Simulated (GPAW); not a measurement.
## NiO2 in GPAW: the effect of functional

The system is NiO2.

```
Ni O
1.0
     2.79878    0.00000    0.00000
    -1.39939    2.42382    0.00000
     0.00000    0.00000    4.61827
Ni O
1 2
Direct
  0.00000 0.00000 0.50000
  0.33333 0.66667 0.29396
  0.66667 0.33333 0.70604
```

The cell comes from a database or a generator and needn't be the stable form of this composition.

Alike in all runs:

* Program: GPAW 26.7.0
* Task: band structure
* Cutoff: 800 eV
* Basis: pw
* k mesh: 8 × 8 × 5
* Occupations: fermi-dirac, width 0.05 eV
* Spin: collinear spin, ferromagnetic start
* Starting moments: [1.0, 0.0, 0.0] μB

```tsv
functional	potentials or basis	gap on the mesh (eV)	pressure (GPa)	largest force (eV/Å)
RPBE	the program's PAW data sets (release 1.2.1) made for this functional	1.09	13.1	0.59
revPBE	the program's PAW data sets (release 1.2.1) made for this functional	1.08	11.5	0.50
BLYP	PAW data sets generated in the run's folder for this functional	?	?	?
```

Task: What does the run with functional BLYP give?

Result: gap on the mesh 1.12 eV; pressure 9.5 GPa; largest force 0.30 eV/Å.

Caveats: the stock nickel data set gives pressures a few GPa off other programs; the run has no moments, though such compounds are often magnetic; a magnetic state may lie lower.

A k mesh can miss the band edges.

Wall-clock times with 3 atoms in the input: BLYP band structure, 95 s; RPBE band structure, 1.7 min; revPBE band structure, 1.7 min. They ran on one thread of Arm Neoverse V2. This isn't a like-for-like benchmark. The hosts were shared, so the times are rough.
